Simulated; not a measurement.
YN: the effect of functional

Crystal: YN.

```
Y N
1.0
     0.00000    2.69993    2.69993
     2.69993    0.00000    2.69993
     2.69993    2.69993    0.00000
Y N
1 1
Direct
  0.00000 0.00000 0.00000
  0.25000 0.25000 0.25000
```

The cell comes from a database or a generator and needn't be the stable form of this composition.

The cell isn't the ideal one: volume scaled by 1.06.

Alike in all runs:

```yaml
Program: an electronic-structure code
Task: single point
Potentials_or_basis: all-electron LAPW, scalar-relativistic
Basis_error_allowed: 0.001 eV/atom
k_mesh: 9 × 9 × 9
Occupations: fermi-dirac, width 0.05 eV
Spin: no spin polarisation
```

**Question.** One run gave: gap on the mesh 1.87 eV; pressure -12.1 GPa. Which functional did it use?
A. r2SCAN
B. LDA
C. PBEsol

**Answer.** B.

```tsv
functional	cutoff	gap on the mesh (eV)	pressure (GPa)
LDA	263 eV (chosen from the basis error)	1.87	-12.1
PBEsol	264 eV (chosen from the basis error)	1.86	-9.7
r2SCAN	263 eV (chosen from the basis error)	2.38	-7.7
```

Caveats: an odd mesh through Γ misses points on the zone boundary, where band edges often lie.

Runs at the PBE level aren't shown here.

Wall times with 2 atoms in the input: PBEsol single point, 15 s; LDA single point, 16 s; r2SCAN single point, 17 s. They ran on one thread of Arm Neoverse V1. This isn't a like-for-like benchmark. The hosts were shared, and the program was a development build.
